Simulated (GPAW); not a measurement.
The system is TiNi.

```xyz
2
Lattice="2.9881 0.0000 0.0000 0.0000 2.9881 0.0000 0.0000 0.0000 2.9881" Properties=species:S:1:pos:R:3 pbc="T T T"
Ni    0.0000    0.0000    0.0000
Ti    1.4940    1.4940    1.4940
```

The cell comes from a database or a generator and needn't be the stable form of this composition.

```yaml
Program: GPAW 26.7.0
Task: relaxation of cell and atoms
Functional: revPBE
Potentials_or_basis: the program's PAW data sets (release 1.2.1) made for this functional
Cutoff: 600 eV
Basis: pw
k_mesh: 9 × 9 × 9
Occupations: fermi-dirac, width 0.05 eV
Spin: collinear spin, ferromagnetic start
Starting_moments: "[1.0, 1.0] μB"
```

At the start: pressure 7.3 GPa; volume 13.34 Å³/atom.

Problem. Where does the relaxation end?

Solution. Over 8 steps the energy falls by 14.9 meV/atom and the volume is 13.94 Å³/atom (+4.5 %); space group Pm-3m (No. 221, to 0.05 Å); moment 0.00 μB per cell.

Step by step:
```csv
step,energy change (eV),largest force (eV/Å),pressure (GPa),volume (Å³)
1,0.0000,0.0000,7.28,26.68
2,-0.0108,0.0000,5.63,26.92
3,-0.0237,0.0000,2.84,27.36
4,-0.0297,0.0000,-0.33,27.91
5,-0.0297,0.0000,-0.32,27.91
6,-0.0297,0.0000,-0.28,27.90
7,-0.0297,0.0000,-0.24,27.89
8,-0.0297,0.0000,-0.18,27.88
```

Final structure:
```
Ni Ti
1.0
     3.03231    0.00000    0.00000
     0.00000    3.03231    0.00000
     0.00000    0.00000    3.03231
Ni Ti
1 1
Direct
  0.00000 0.00000 0.00000
  0.50000 0.50000 0.50000
```

Caveat: each step starts from the last one's moments, so a moment once lost doesn't come back; the stock nickel data set gives pressures a few GPa off other programs; the real-space grid changes only in steps as the cell moves.

Time and hardware: the revPBE cell relaxation behind this (2 atoms in its input) took 4.6 min of wall time on one thread of Arm Neoverse V1. The host was shared, so the time is rough.
